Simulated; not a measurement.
**Cu₂Se: stiffness from a series of strains**

```
CELL_PARAMETERS angstrom
0.00000 2.92000 2.92000
2.92000 0.00000 2.92000
2.92000 2.92000 0.00000
ATOMIC_POSITIONS crystal
Cu 0.75000 0.75000 0.75000
Cu 0.50000 0.50000 0.50000
Se 0.00000 0.00000 0.00000
```

Atom numbers follow the list: Cu1, Cu2, Se3.

The cell comes from COD entry 9008064, which wasn't checked; take it as a given geometry. It is an old determination, and later ones may differ.

Computed with DFT, LDA, all-electron LAPW, scalar-relativistic.

The runs use a Γ-centred 12×12×12 k mesh, Fermi–Dirac smearing of 0.05 eV, basis error target 0.5 meV/atom, no spin polarisation.

The strain is applied along the Cartesian axes of the cell as listed (the other components stay zero). Fractional coordinates are held (clamped ions).

σ is the change of stress from the unstrained cell, whose pressure is -10.07 GPa (positive in compression); in σ tension is positive, so slopes are stress–strain coefficients at that pressure. In a metal the k mesh adds noise.

Only quantities that a quadratic follows smoothly over the whole series are listed; rougher ones are left out.

```
εxx = εyy  σzz (GPa)  σxx (GPa)
  -0.0200      -3.16      -2.87
   0.0000       0.00       0.00
   0.0100       1.32       1.18
   0.0200       2.50       2.22
```

**Question.** Fit the series and read off the stiffness at zero strain.

**Answer.** Least-squares fits y = p0 + p1 x + p2 x² to the rows give σzz (GPa): p1 = 141, p2 = -810; σxx (GPa): p1 = 127, p2 = -800. So 2 C12 = 141 GPa and C11 + C12 = 127 GPa.

**Question.** One run, at εxx = εyy = -0.0100, is withheld. Predict its row.

**Answer.** The fits give -1.50, -1.36; the run gave -1.49, -1.35.

Run times: 5 timed runs behind this (inputs of 3 atoms) took 89 s to 2.2 min of wall time each (median 92 s), on one thread of Arm Neoverse V2 or Intel Xeon 6975P-C (Granite Rapids). Launch command: `dft run input.yaml --threads 1 --pin off --max-ram 4096MiB --backend cpu --events-out ev --progress --plain --runs-dir out`. The hosts were shared, so the times are rough. The program was a development build.
